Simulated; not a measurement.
K3B6BrO10: Electrostatic potentials at the B nuclei

Cell: a computed structure from the Materials Project (it need not be an observed phase), taken as it stands.

Space group R3m:H (No. 160); a = 10.2159, c = 9.0591 Å, γ = 120.00°.

| site | Wyckoff | site symmetry | x | y | z |
| --- | --- | --- | --- | --- | --- |
| K | 9b | .m | 0.1527 | 0.8473 | 0.7773 |
| B4 | 9b | .m | 0.9125 | 0.0875 | 0.4463 |
| B7 | 9b | .m | 0.7019 | 0.8510 | 0.3293 |
| Br | 3a | 3m | 0.0000 | 0.0000 | 0.9946 |
| O11 | 9b | .m | 0.8870 | 0.7740 | 0.5998 |
| O12 | 3a | 3m | 0.0000 | 0.0000 | 0.4432 |
| O15 | 18c | 1 | 0.9991 | 0.2320 | 0.3671 |

One atom of each set is listed; the run and its k-mesh use a cell of 20 atoms with edges of 6.63, 6.63, 6.63 Å.

The numbers come from a DFT calculation (PBE, plane waves and PAW, scalar-relativistic, 420 eV cutoff, Γ-centred 4×4×4 k-points, Fermi–Dirac smearing 0.02 eV).

The potential at a nucleus is that of all electrons and the other nuclei. A higher potential binds the core electrons more strongly, so differences between sites of one element are the initial-state part of core-level shifts.

(1) Rank the B sites by the potential at the nucleus, lowest first, and give each against the lowest.
A. B7: 3 O at 1.37–1.38 Å
B. B4: 4 O at 1.46–1.55 Å

Results:

(1) A (0.00 V), B (1.20 V).

Timing: the run behind this (20 atoms in its input) took 45 s of wall time on one thread of Arm Neoverse V1. Command: `dft run input.yaml --threads 1 --pin off --max-ram 2560MiB --backend cpu --events-out ev --progress --plain --runs-dir out`. The host was shared, and the program was a development build.
